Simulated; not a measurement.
# TiRu: response to strain

TiRu is deformed so: z strained by -1 % at fixed volume. What stress and forces result, by LAPW, PAW and all-electron datasets made for the crystal?

Method: DFT PBE, scalar-relativistic.

## 1. The system as given

The structure is cubic, space group Pm-3m (No. 221). Conventional cell: a = 3.067 Å, b = 3.067 Å, c = 3.067 Å, α = 90.00°, β = 90.00°, γ = 90.00°. Around Ti (site symmetry m-3m) lie 8 Ru at 2.66 Å. Around Ru (site symmetry m-3m) lie 8 Ti at 2.66 Å.

As a file:

```cif
data_structure
_symmetry_space_group_name_H-M 'P 1'
_symmetry_Int_Tables_number 1
_cell_length_a 3.0670
_cell_length_b 3.0670
_cell_length_c 3.0670
_cell_angle_alpha 90.000
_cell_angle_beta 90.000
_cell_angle_gamma 90.000
_cell_volume 28.85
loop_
_atom_site_label
_atom_site_type_symbol
_atom_site_fract_x
_atom_site_fract_y
_atom_site_fract_z
_atom_site_occupancy
Ti1 Ti 0.50000 0.50000 0.50000 1
Ru1 Ru 0.00000 0.00000 0.00000 1
```

Atoms are numbered in the order of the input: Ti1, Ru2.

## 2. After the deformation

Space group Pm-3m before, P4/mmm after.

## 3. All-electron LAPW

The input, input.yaml:

```yaml
crystal:
  lattice:
    - [3.0824509795, 0.0, 0.0]
    - [0.0, 3.0824509795, 0.0]
    - [0.0, 0.0, 3.03633]
  atoms:
    - { symbol: Ti, position: [0.5, 0.5, 0.5] }
    - { symbol: Ru, position: [0.0, 0.0, 0.0] }
kpoints:
  mp_grid: { grid: [13, 13, 13] }
scf:
  occupations: { method: fermi_dirac, width: 0.08 }
hamiltonian:
  xc: pbe
  pseudopotentials: { kind: all_electron, lapw: { basis_error: 0.0005 } }
output:
  forces: true
  stress: true
  eigenvalues: true
```

## 4. Frozen-core PAW

input.yaml: that of step 3 with these lines changed.

```diff
@@ -14,3 +14,3 @@
   xc: pbe
-  pseudopotentials: { kind: all_electron, lapw: { basis_error: 0.0005 } }
+  pseudopotentials: { kind: paw }
 output:
@@ -19 +19,2 @@
   eigenvalues: true
+  efg: { contact_densities: true }
```

## 5. All-electron PAW on datasets made for the crystal

input.yaml: that of step 4 with these lines changed.

```diff
@@ -14,3 +14,3 @@
   xc: pbe
-  pseudopotentials: { kind: paw }
+  pseudopotentials: { kind: all_electron, datasets: crystal }
 output:
```

(Steps that only read results are left out.)

**Question.** What will these runs give? Wanted: pressure; largest shear or deviatoric stress.

**Answer**, as computed:

| quantity | value |
| --- | --- |
| pressure | LAPW 3.05, PAW 3.10, crystal datasets 3.05 GPa |
| largest shear or deviatoric stress (LAPW) | 3.04 GPa |

In words: The largest part of the stress beyond the pressure is 3.04 GPa in size, in the zz component; the atoms are carried along and not relaxed. No run of the undeformed cell stands beside it, so the pressure holds what the given cell had before the change. PAW: stress within 0.06 GPa of LAPW. Crystal datasets: stress within 0.01 GPa of LAPW.

Timing: 3 timed runs behind this (inputs of 2 atoms) needed 6.1 to 54 s of wall time each, on one thread (processor not recorded). The program was a development build.
